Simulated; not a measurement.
EuIrGe₃

Method: PBE, scalar-relativistic; collinear spin; PAW, 420 eV, Γ-centred 10×10×10 mesh, 0.05 eV Gaussian smearing. The datasets are the program's generated set soft_2.

```
Eu Ge Ir
1.0
    -2.22767    2.22767    5.06756
     2.22767   -2.22767    5.06756
     2.22767    2.22767   -5.06756
Eu Ge Ir
1 3 1
Direct
  0.00196 0.00196 0.00000
  0.24341 0.74341 0.50000
  0.74341 0.24341 0.50000
  0.58532 0.58532 0.00000
  0.34849 0.34849 0.00000
```

The chain of runs began from a structure of the Materials Project database, expanded in volume; all values here are this work's own. Such entries can be computed or ordered models and not known phases.

The geometry is fixed. Moments are started on Eu in several ways. q is the propagation vector of an order in a doubled cell, in units of this cell's reciprocal vectors; doubled cells take an equivalent mesh or are counted from a ferromagnetic run in the same cell, unless said otherwise. Energies count from the first row, the state in which the cell was relaxed.

The starts:
- ferromagnetic
- no spin polarisation
- antiparallel, q = (0, 0, 1/2)
- antiparallel, q = (0, 1/2, 0)
- antiparallel, q = (1/2, 1/2, 1/2)

**Question.** Which start ends lowest?

**Answer.** Lowest, alike within 0.5 meV/atom: antiparallel, q = (0, 1/2, 0); antiparallel, q = (1/2, 1/2, 1/2), though «antiparallel, q = (0, 0, 1/2)» and «ferromagnetic» lie within 1.1 meV/atom, too near to part.

```
                            start  largest typed moment (μB)  ΔE (meV/atom)  gap on the mesh (eV)  P (GPa)  final spin moments (μB)
                    ferromagnetic                       7.00            0.0                 metal      0.0                  Eu 6.69
             no spin polarisation                       0.00         1395.0                 metal     -2.5                     none
    antiparallel, q = (0, 0, 1/2)                       7.00           -0.5                 metal      0.0           Eu 6.71, -6.71
    antiparallel, q = (0, 1/2, 0)                       7.00           -1.1                 metal      0.0           Eu 6.71, -6.71
antiparallel, q = (1/2, 1/2, 1/2)                       7.00           -1.0                 metal      0.0           Eu 6.70, -6.70
```

The atoms aren't at rest in: no spin polarisation (forces up to 0.19 eV/Å), so relaxing would lower that row.

The row without spin polarisation prices the pairing of the open shell's electrons, not a magnetic ordering energy.

Only orders that fit these small cells were tried, so the real crystal's order may be another.

Without a U the 4f levels of Eu lie too near the Fermi level, so their share of the states there, and what hangs on it, is overstated. Scalar-relativistic only: spin–orbit splittings of the heavy atoms' levels are missing. Site moments are of spin, integrated over atomic spheres.

Time and hardware: 7 of the runs behind this (inputs of 5 to 10 atoms) took 31 s to 4.1 min of wall time each (median 2.6 min), on 4 threads of Arm Neoverse V2. For example: PBE single point (5 runs, 5 to 10 atoms), 31 s to 4.1 min each; PBE cell relaxation (5 atoms), 3.1 min. Launch command: `dft run input.yaml --threads 4 --pin off --max-ram 7168MiB --backend cpu --events-out ev --progress --plain --runs-dir out`. This isn't a like-for-like benchmark. The hosts were shared, and the program was a development build.
